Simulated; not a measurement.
Crystal: Mo2C.

```xyz
3
Lattice="3.0560 0.0000 0.0000 -1.5280 2.6466 0.0000 0.0000 0.0000 4.6390" Properties=species:S:1:pos:R:3 pbc="T T T"
Mo    1.5280    0.8822    3.4803
Mo    0.0000    1.7644    1.1587
C     0.0000    0.0000    2.3195
```

The cell comes from a database or a generator and needn't be the stable form of this composition.

Base run:

```yaml
Program: an electronic-structure code
Functional: PBEsol
Potentials_or_basis: all-electron LAPW, non-relativistic
Cutoff: 304 eV (chosen from the basis error)
Basis_error_allowed: 0.002 eV/atom
k_mesh: 10 × 10 × 6
Occupations: fermi-dirac, width 0.05 eV
Spin: no spin polarisation
```

Its results: pressure -1.6 GPa; largest force 0.106 eV/Å.

Task: The run is repeated on the same cell with these changes: potentials or basis from all-electron LAPW, non-relativistic to all-electron LAPW, inner shells corrected to Dirac's equation. What comes out?

Result: Pressure -5.8 GPa; largest force 0.124 eV/Å.

Caveats: relativity is left out, which matters for the heavier elements (some runs).

Time and hardware: of two timed runs behind this (PBEsol band structure; inputs of 3 atoms), the shorter took 56 s of wall time and the longer 58 s, on 2 threads of AMD EPYC 7571. The hosts were shared, so the times are rough. The program was a development build.
